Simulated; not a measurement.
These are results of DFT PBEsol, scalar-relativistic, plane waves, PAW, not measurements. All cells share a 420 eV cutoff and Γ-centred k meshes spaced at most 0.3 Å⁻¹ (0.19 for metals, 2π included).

These are static lattice energies at zero pressure. Only the structures computed here compete, so a lower one can exist. For metals, differences of a few meV/atom aren't resolved. No run is spin-polarised.

15 distinct structures were compared, and 2 of them are shown here.

(1) Which of these relaxed structures of Zr is the lowest in energy?
A.

```xyz
3
Lattice="4.9715 0.0000 0.0000 -2.4857 4.3054 0.0000 0.0000 0.0000 3.1114" Properties=species:S:1:pos:R:3 pbc="T T T"
Zr    0.0000    0.0000    0.0000
Zr    0.0000    2.8703    1.5557
Zr    2.4858    1.4351    1.5557
```

B.

```xyz
1
Lattice="-1.7593 1.7593 1.7593 1.7593 -1.7593 1.7593 1.7593 1.7593 -1.7593" Properties=species:S:1:pos:R:3 pbc="T T T"
Zr    0.0000    0.0000    0.0000
```

Answers

(1) A. The P6/mmm (No. 191) one; the other lies 74 meV/atom higher.

Cost: 26 of the runs behind this (PBEsol cell relaxation) took 4.9 s to 18 min of wall time each (median 54 s), on 1 to 2 threads of Intel Xeon Platinum 8488C (Sapphire Rapids), where recorded. Some hosts were shared, and the program was a development build.
